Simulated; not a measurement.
Calculated O-17 nuclear quadrupole resonance for Ca3P2O8

Cell: a computed structure from the Materials Project (it need not be an observed phase), taken as it stands.

Space group C2 (No. 5); a = 5.6217, b = 8.9201, c = 7.2338 Å, β = 90.54°.

| site | Wyckoff | site symmetry | x | y | z |
| --- | --- | --- | --- | --- | --- |
| Ca1 | 2a | 2 | 0.5000 | 0.8117 | 0.0000 |
| Ca2 | 4c | 1 | 0.4948 | 0.4918 | 0.7270 |
| P4 | 2b | 2 | 0.5000 | 0.8485 | 0.5000 |
| P5 | 2a | 2 | 0.5000 | 0.1527 | 0.0000 |
| O6 | 4c | 1 | 0.7262 | 0.9483 | 0.4941 |
| O8 | 4c | 1 | 0.5118 | 0.7523 | 0.6806 |
| O10 | 4c | 1 | 0.4805 | 0.2507 | 0.1715 |
| O12 | 4c | 1 | 0.7252 | 0.0445 | 0.0084 |

One atom of each set is listed; the run and its k-mesh use a cell of 13 atoms with edges of 5.27, 5.27, 7.23 Å.

Level of theory: DFT, r2SCAN, plane waves and PAW, scalar-relativistic, 500 eV cutoff, Γ-centred 5×5×4 k-points, Fermi–Dirac smearing 0.02 eV.

O-17: I = 5/2, Q = -25.58 mb (year-2017 value). Static lattice, zero field.

Task: Predict the zero-field O-17 lines of each site.

Result: For I = 5/2 and η = 0 the lines are 3|C_Q|/20 and twice that; η pulls their ratio below 2.

```json
{"site": "O6", "atoms": "2", "V_zz (10²¹ V/m²)": "9.21", "C_Q (MHz)": "-5.70", "η": "0.16", "line frequencies (MHz)": "0.879, 1.70"}
{"site": "O8", "atoms": "2", "V_zz (10²¹ V/m²)": "9.84", "C_Q (MHz)": "-6.09", "η": "0.41", "line frequencies (MHz)": "1.07, 1.77"}
{"site": "O10", "atoms": "2", "V_zz (10²¹ V/m²)": "7.61", "C_Q (MHz)": "-4.71", "η": "0.39", "line frequencies (MHz)": "0.815, 1.37"}
{"site": "O12", "atoms": "2", "V_zz (10²¹ V/m²)": "8.04", "C_Q (MHz)": "-4.97", "η": "0.35", "line frequencies (MHz)": "0.838, 1.46"}
```

At O8 and O12 V_zz points along its bond to P (within 5°) in each case. At O6 V_zz points along its shortest bond, to P (within 2°). At O10 V_zz points along the shorter of its two bonds, to P (within 7°).

The largest force is 0.6 eV/Å, so the atoms aren't at the calculated equilibrium and relaxing them would move these values.

The run behind this (13 atoms in its input) took 82 s of wall time on one thread of Arm Neoverse V2. Command: `dft run input.yaml --threads 1 --pin off --max-ram 2560MiB --backend cpu --events-out ev --progress --plain --runs-dir out`. The host was shared with other jobs. The program was a development build.
